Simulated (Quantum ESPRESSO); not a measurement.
Crystal: RbAu.

```
Au Rb
1.0
     4.09800    0.00000    0.00000
     0.00000    4.09800    0.00000
     0.00000    0.00000    4.09800
Au Rb
1 1
Cartesian
  0.0000 0.0000 0.0000
  2.0490 2.0490 2.0490
```

- Program: Quantum ESPRESSO 7.5
- Task: single point
- Functional: PBE
- Potentials or basis: SSSP 1.3 efficiency PBE
- Cutoff: 816 eV
- Density cutoff: 3265 eV
- k mesh: 7 × 7 × 7
- Occupations: fermi-dirac, width 0.05 eV
- Spin: no spin polarisation

On this cell: pressure 0.9 GPa; largest force zero by symmetry; band gap on the k mesh 1.11 eV, indirect (least direct gap 2.35 eV).

The same run follows on a disturbed copy (atoms moved at random, drawn with an rms of 0.05 Å):

```
CELL_PARAMETERS angstrom
4.09800 0.00000 0.00000
0.00000 4.09800 0.00000
0.00000 0.00000 4.09800
ATOMIC_POSITIONS crystal
Au 0.00046 0.00091 0.99898
Rb 0.49889 0.50200 0.49060
```

Problem. What does the disturbed cell give?

Solution. The energy moves by +0.3 meV/atom; pressure 0.9 GPa; largest force 0.039 eV/Å; band gap on the k mesh 1.11 eV, indirect (least direct gap 2.35 eV).

Forces on the atoms (eV/Å):
```
Au  -0.007  0.005 -0.038
Rb   0.007 -0.005  0.038
```

Caveats: spin-orbit coupling is left out, which moves the levels of the heavy elements; an odd mesh through Γ misses points on the zone boundary, where band edges often lie.

Timing: of two timed runs behind this (PBE single point; inputs of 2 atoms), the shorter took 22 s of wall time and the longer 3 min, on one thread of Arm Neoverse V1. Launch command of the longer: `OMP_NUM_THREADS=1 pw.x -in pw.in > pw.out`. The hosts were shared with other jobs.
